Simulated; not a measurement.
# HgSe: frozen-core PAW against all-electron methods

```
Hg Se
1.0
     0.00000    3.09633    3.09633
     3.09633    0.00000    3.09633
     3.09633    3.09633    0.00000
Hg Se
1 1
Direct
  0.00000 0.00000 0.00000
  0.21770 0.28230 0.28230
```

Atom numbers follow the list: Hg1, Se2.

The cell is the one relaxed in the Materials Project (mp-820), not relaxed further here; entries there can be hypothetical. The listed cell was then made from it by scaling, straining or moving an atom.

Spin–orbit coupling is left out, though it moves levels of the heavy atoms by tenths of an eV or more.

All numbers are computed: DFT, PBEsol, PAW with the program's default frozen-core files, scalar-relativistic; DFT, PBEsol, all-electron LAPW, scalar-relativistic.

For PAW: a Γ-centred 10×10×10 k mesh, Fermi–Dirac smearing of 0.05 eV, cutoff 420 eV, no spin polarisation; the PAW files were made with PBE, and the program remakes their frozen cores for this functional. LAPW targets a basis error of 0.25 meV/atom. The runs share mesh, smearing and spin set-up. Plane-wave (PAW) pressures include the program's estimate of the Pulay term.

Stress and pressure are positive in compression.

The change that made this cell: atom 2 (Se) moved by (0.2000, 0.0000, 0.0000) Å.

PAW results:

```csv
quantity,PAW
pressure (GPa),-0.73
stress xx (GPa),-1.18
stress yy (GPa),-0.50
stress zz (GPa),-0.50
stress yz (GPa),-2.05
"force on Hg1, x (eV/Å)",0.537
"force on Se2, x (eV/Å)",-0.537
```

Q: What does full-potential LAPW give for the same quantities?

A: 
| quantity | LAPW |
| --- | --- |
| pressure (GPa) | -0.72 |
| stress xx (GPa) | -1.18 |
| stress yy (GPa) | -0.49 |
| stress zz (GPa) | -0.49 |
| stress yz (GPa) | -2.06 |
| force on Hg1, x (eV/Å) | 0.537 |
| force on Se2, x (eV/Å) | -0.537 |

Of two timed runs behind this (inputs of 2 atoms), the shorter took 19 s of wall time and the longer 3 min, on one thread (processor not recorded). Launch command: `dft run input.yaml --threads 1 --pin off --max-ram 2048MiB --backend cpu --events-out ev --progress --plain --runs-dir out`. The program was a development build.
